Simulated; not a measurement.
LiTaWO6 — ¹⁸¹Ta NMR of the central transition

Cell: a computed structure from the Materials Project (it need not be an observed phase).

```
Li Ta W O
1.0
     7.44351    0.00000    0.00000
     0.00000    7.44351    0.00000
     0.00000    0.00000   10.44812
Li Ta W O
4 4 4 24
Direct
  0.50000 0.13712 0.00000
  0.86287 0.50000 0.25000
  0.50000 0.86287 0.50000
  0.13712 0.50000 0.75000
  0.50000 0.74122 0.00000
  0.25878 0.50000 0.25000
  0.50000 0.25878 0.50000
  0.74122 0.50000 0.75000
  0.00000 0.74788 0.00000
  0.25212 0.00000 0.25000
  0.00000 0.25212 0.50000
  0.74788 0.00000 0.75000
  0.55981 0.55981 0.87500
  0.92904 0.92904 0.87500
  0.56509 0.94650 0.87900
  0.94650 0.56509 0.87100
  0.74307 0.24499 0.80947
  0.25693 0.24499 0.19053
  0.44019 0.55981 0.12500
  0.05350 0.56509 0.12900
  0.07097 0.92904 0.12500
  0.43491 0.94650 0.12100
  0.75501 0.74307 0.05947
  0.75501 0.25693 0.44053
  0.44019 0.44019 0.37500
  0.07097 0.07097 0.37500
  0.05350 0.43491 0.37100
  0.43491 0.05350 0.37900
  0.25693 0.75501 0.30947
  0.74307 0.75501 0.69053
  0.56509 0.05350 0.62100
  0.92904 0.07097 0.62500
  0.55981 0.44019 0.62500
  0.94650 0.43491 0.62900
  0.24499 0.25693 0.55947
  0.24499 0.74307 0.94053
```

Atoms are numbered from 1 in the order listed; like atoms form one site, named after its first atom.

Level of theory: DFT, PBE, plane waves and PAW, scalar-relativistic, 420 eV cutoff, Γ-centred 3×3×2 k-points, Fermi–Dirac smearing 0.02 eV.

¹⁸¹Ta has I = 7/2 and Q = 3170 mb (Pyykkö 2018); at 35.2 T its Larmor frequency is ν₀ = 181.7 MHz (from the bare nuclear moment; shielding lowers the observed one by a per cent or two). Only the quadrupole interaction is simulated: positions count from each site's isotropic chemical shift, and shift anisotropy, dipolar and J coupling are left out.

Problem. Simulate the second-order pattern (static powder, Gaussian broadening 1000 kHz) of site Ta (6 O at 1.93–2.04 Å).

Solution. The calculation gives C_Q = 623 MHz and η = 0.12, so ν_Q = 44.5 MHz and the centre of gravity lies at -30127 ppm (-5475 kHz).

offset (kHz), height and a bar:
```
 -22419.1          0 
 -21508.0          1 
 -20596.8         18 #####
 -19685.7         52 ################
 -18774.6         61 ##################
 -17863.5         68 ####################
 -16952.4         81 ########################
 -16041.2        100 ##############################
 -15130.1         83 #########################
 -14219.0         67 ####################
 -13307.9         59 ##################
 -12396.7         54 ################
 -11485.6         50 ###############
 -10574.5         48 ##############
  -9663.4         46 ##############
  -8752.3         44 #############
  -7841.1         43 #############
  -6930.0         42 #############
  -6018.9         41 ############
  -5107.8         41 ############
  -4196.7         40 ############
  -3285.5         40 ############
  -2374.4         40 ############
  -1463.3         40 ############
   -552.2         39 ############
    358.9         33 ##########
   1270.1         32 #########
   2181.2         33 ##########
   3092.3         34 ##########
   4003.4         36 ###########
   4914.6         39 ############
   5825.7         42 #############
   6736.8         47 ##############
   7647.9         55 #################
   8559.0         74 ######################
   9470.2         95 ############################
  10381.3         66 ####################
  11292.4         19 ######
  12203.5          1 
  13114.6          0
```

With ν_Q/ν₀ up to 0.24, terms beyond second order are no longer negligible.

The largest force is 0.6 eV/Å, so the atoms aren't at the calculated equilibrium and relaxing them would move these values. Without spin–orbit coupling the gradients at and beside Ta can be off by some per cent, at some sites by more. With these PAW files V_zz is typically within 2 to 3 % of all-electron values, but misses above 10 % occur on Ta.

Hardware: 1 thread of Arm Neoverse N1 (aarch64; 8 cores open to the job, memory cap 2.5 GiB, no GPU), a shared host with a load of 0.3 a core. Wall time 3.1 min, CPU time 3.1 min, peak memory 1.1 GiB.
